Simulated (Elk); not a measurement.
CuAu: computed DOS

```cif
data_structure
_symmetry_space_group_name_H-M 'P4/mmm'
_symmetry_Int_Tables_number 123
_cell_length_a 2.8507
_cell_length_b 2.8507
_cell_length_c 3.5816
_cell_angle_alpha 90.000
_cell_angle_beta 90.000
_cell_angle_gamma 90.000
_cell_volume 29.11
loop_
_atom_site_label
_atom_site_type_symbol
_atom_site_symmetry_multiplicity
_atom_site_Wyckoff_symbol
_atom_site_fract_x
_atom_site_fract_y
_atom_site_fract_z
_atom_site_occupancy
Cu1 Cu 1 d 0.50000 0.50000 0.50000 1
Au1 Au 1 a 0.00000 0.00000 0.00000 1
```

The runs use the primitive cell with vectors (2.851, 0.000, 0.000), (0.000, 2.851, 0.000), (0.000, 0.000, 3.582) Å, to which the k mesh refers.

The cell is the one relaxed in the Materials Project (mp-522), not relaxed further here; entries there can be hypothetical.

Spin–orbit coupling is left out, though it moves levels of the heavy atoms by tenths of an eV or more.

Computed with DFT, PBE, all-electron APW+lo, Dirac cores, scalar-relativistic bands in Elk 11.2.3 with local patches.

Settings: a Γ-centred 12×12×9 k mesh, Fermi–Dirac smearing of 0.0816 eV, R·Kmax = 8 on the mean sphere radius, lmax = 10, no spin polarisation; no run of a second program bears this one out, and levels, gaps and moments can depend on Elk's basis and start.

States per eV and cell, averaged over 0.6 eV, from -5.5 to 3.5 eV, with energies (bin centres) from the Fermi level; empty bins are left out. The partial columns, the largest 3 alone, are parts inside the muffin-tin spheres by angular momentum, or the part between the spheres (interstitial), summed over atoms of an element.

```csv
E (eV),total,Cu d,Au d,interstitial
-5.3,3.27,0.33,2.15,0.60
-4.8,3.10,0.39,2.05,0.49
-4.2,3.62,0.60,2.41,0.45
-3.6,2.67,0.56,1.61,0.34
-3.0,2.69,1.54,0.64,0.34
-2.4,5.76,4.51,0.69,0.43
-1.9,7.00,5.36,1.29,0.27
-1.3,2.25,1.58,0.47,0.11
-0.7,0.63,0.29,0.12,0.11
-0.1,0.58,0.17,0.14,0.14
0.5,0.61,0.13,0.15,0.16
1.0,0.57,0.10,0.13,0.17
1.6,0.51,0.08,0.10,0.17
2.2,0.47,0.06,0.08,0.16
2.8,0.44,0.05,0.07,0.16
3.3,0.47,0.06,0.07,0.16
```

Where is the centre of the filled Cu d states between -15 eV and the top of the filled states?

-2.44 eV from the Fermi level.

The Elk run behind this (2 atoms in its input) needed 3.3 min of wall time on one thread of Arm Neoverse N1. Command: `OMP_NUM_THREADS=1 elk`. The host was shared with other jobs, which can slow a run.
